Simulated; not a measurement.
# GdSF (P4/nmm): other levels of theory at one geometry

An exercise on one series of results from a longer session: the logs are not shown, and one member is left open.

Computed with an electronic-structure code (DFT at several levels, plane waves, PAW, unless a step's input says otherwise).

1 further run of the same task is left out (it didn't finish).

**The starting structure**

It takes space group P4/nmm (No. 129, tetragonal). The conventional cell has a = 3.854 Å, b = 3.854 Å, c = 6.932 Å, α = 90.00°, β = 90.00°, γ = 90.00°. Around Gd (site symmetry 4mm) lie 4 F at 2.50 Å and 5 S at 2.86 to 2.87 Å. Around S (site symmetry 4mm) lie 5 Gd at 2.86 to 2.87 Å. F (site symmetry -4m2) has 4 Gd at 2.50 Å as nearest neighbours.

Coordinates:

```xyz
6
Lattice="3.8540 0.0000 0.0000 0.0000 3.8540 0.0000 0.0000 0.0000 6.9320" Properties=species:S:1:pos:R:3 pbc="T T T"
Gd    1.9270    0.0000    1.5977
Gd    0.0000    1.9270    5.3342
S     1.9270    0.0000    4.4676
S     0.0000    1.9270    2.4644
F     0.0000    0.0000    0.0000
F     1.9270    1.9270    0.0000
```

This cell comes from an earlier session at PBE+U (U_eff = 6 eV on Gd 4f): 17.160 Å³/atom at 0.04 GPa, on a 6×6×4 mesh, mesh gap 1.04 eV, moments in the atoms' spheres Gd 6.93; S -0.05 μB.

Levels to run: PBE+U with U = 5 eV on Gd 4f; PBE+U with U = 2 eV on Gd 4f; PBE+U+SOC with U = 6 eV on Gd 4f, moments along [001]; HSE06; PBE+U+SOC with U = 6 eV on Gd 4f, moments along [111]. Hardware: 4 threads of Arm Neoverse V1, shared host.

The first run:

input.yaml reads:

```yaml
crystal:
  lattice:
    - [3.8539761738, 0.0, 0.0]
    - [0.0, 3.8539761738, 0.0]
    - [0.0, 0.0, 6.9319535014]
  atoms:
    - { symbol: Gd, position: [0.5, 0.0, 0.2304877357], spin: 7.62 }
    - { symbol: Gd, position: [0.0, 0.5, 0.7695122643], spin: 7.62 }
    - { symbol: S, position: [0.5, 0.0, 0.6444891737] }
    - { symbol: S, position: [0.0, 0.5, 0.3555108263] }
    - { symbol: F, position: [0.0, 0.0, 0.0] }
    - { symbol: F, position: [0.5, 0.5, 0.0] }
basis:
  ecutwfc: 420
  ecutrho_ratio: 4
kpoints:
  mp_grid: { grid: [6, 6, 4] }
hamiltonian:
  xc: pbe
  hubbard: { sites: [{ species: Gd, l: f, u_eff: 5.0 }] }
scf:
  occupations: { method: gaussian, width: 0.05 }
  lower_state_search: "off"
output:
  forces: true
  stress: true
  eigenvalues: true
  populations: true
  hubbard: { sites: [{ species: Gd, l: f }] }
  dos: { projected: true, de: 0.02 }
magnetization:
  spin_polarized: true
checkpoint:
  read: start.run
  write: ck
  compress: false
  write_wavefunctions: false
  write_every: 100000
```

It reads its starting density from start.run, saved by an earlier run on this cell.

Launch:

```
> dft run input.yaml --threads 4 --pin off --max-ram 8192MiB --backend cpu --events-out ev --progress --plain --runs-dir out
```

Among the steps run: PBE+U with U = 5 eV on Gd 4f; PBE+U with U = 2 eV on Gd 4f; Seeding on a coarse mesh: PBE+U+SOC with U = 6 eV on Gd 4f, moments along [001]; PBE+U+SOC with U = 6 eV on Gd 4f, moments along [001]; HSE06; Seeding on a coarse mesh: PBE+U+SOC with U = 6 eV on Gd 4f, moments along [111]; PBE+U+SOC with U = 6 eV on Gd 4f, moments along [111].

One of the session's tables, all rows but one given; the rest of the session is left out.

```
                                                level  gap on the mesh (eV)  pressure (GPa)  largest spin moment (μB)
                         PBE+U with U = 6 eV on Gd 4f                  1.04             0.0                      6.93
                         PBE+U with U = 2 eV on Gd 4f                  1.09            -0.3                      6.90
                         PBE+U with U = 5 eV on Gd 4f                  1.04             0.0                      6.93
PBE+U+SOC with U = 6 eV on Gd 4f, moments along [001]                     ?               ?                         ?
PBE+U+SOC with U = 6 eV on Gd 4f, moments along [111]                  0.98             0.0                      6.88
                                                HSE06                  1.93            -1.9                      6.94
```

Estimate the missing values for PBE+U+SOC with U = 6 eV on Gd 4f, moments along [001].

As computed: gap on the mesh (eV): 0.97; pressure (GPa): 0.0; largest spin moment (μB): 6.88. In the column «gap on the mesh (eV)» it is the lowest.

Limits of these values: Runs that start from the base's state can stay on it, so another U may have a lower state that wasn't reached. Warnings in the runs' records: stress scf threshold loose, stability check not made, stress exchange threshold loose.

Run times: 8 timed runs behind this (inputs of 6 atoms) took 6.9 to 87 s of wall time each (median 44 s), on 4 threads of Arm Neoverse V1. Of these: PBE+U single point (2 runs), 6.9 to 7.3 s each; PBE+U single point with spin-orbit coupling (4 runs), 40 to 62 s each; HSE06 single point, 87 s. This isn't a like-for-like benchmark. The machines were shared, and the program was a development build.
